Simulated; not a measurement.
A plane-wave DFT run (scalar-relativistic PAW potentials unless the input names others): input and command.

```yaml
crystal:
  lattice:
    - [3.7790505287, 0.0, 0.0]
    - [0.0, 3.7790505287, 0.0]
    - [0.0, 0.0, 4.1350609412]
  atoms:
    - { symbol: Ti, position: [0.0, 0.0, 0.0052261211] }
    - { symbol: Al, position: [0.5, 0.5, -0.0131043955] }
    - { symbol: Al, position: [0.5, 0.0, 0.5039391372] }
    - { symbol: Al, position: [0.0, 0.5, 0.5039391372] }
basis:
  ecutwfc: 420
kpoints:
  mp_grid: { grid: [10, 10, 10] }
hamiltonian:
  xc: gga
scf:
  occupations: { method: gaussian, width: 0.1 }
  max_iter: 50
output:
  forces: true
  eigenvalues: true
  stress: true
```

```bash
dft run input.yaml --threads 1 --pin off --max-ram 1331MiB --backend cpu --events-out ev --progress --plain --runs-dir out
```

Task: What is wrong with this input?

Result: The program refuses it, because of an unknown functional (hamiltonian.xc: "pbesol" → "gga"). With the sound run's settings it is accepted.

Abridged log:
```
Error: YAML parse error: error: line 16 column 7: hamiltonian.xc: unknown variant `gga`, expected one of `lda`, `lda-pw`, `pw92`, `pbe`, `pbesol`, `rpbe`, `revpbe`, `blyp`, `pbe0`, `revpbe0`, `b3lyp`, `b3lyp5`, `hse06`, `wpbeh`, `hiss`, `lc_wpbe`, `cam_b3lyp`, `hf`, `r2scan`, `r2scanh`, `r2scan0`, `r2scan50`
  --> <input>:16:7
   |
14 |   mp_grid: { grid: [10, 10, 10] }
15 | hamiltonian:
16 |   xc: gga
   |       ^ hamiltonian.xc: unknown variant `gga`, expected one of `lda`, `lda-pw`, `pw92`, `pbe`, `pbesol`, `rpbe`, `revpbe`, `blyp`, `pbe0`, `revpbe0`, `b3lyp`, `b3lyp5`, `hse06`, `wpbeh`, `hiss`, `lc_wpbe`, `cam_b3lyp`, `hf`, `r2scan`, `r2scanh`, `r2scan0`, `r2scan50`
17 | scf:
18 |   occupations: { method: gaussian, width: 0.1 }
   |
```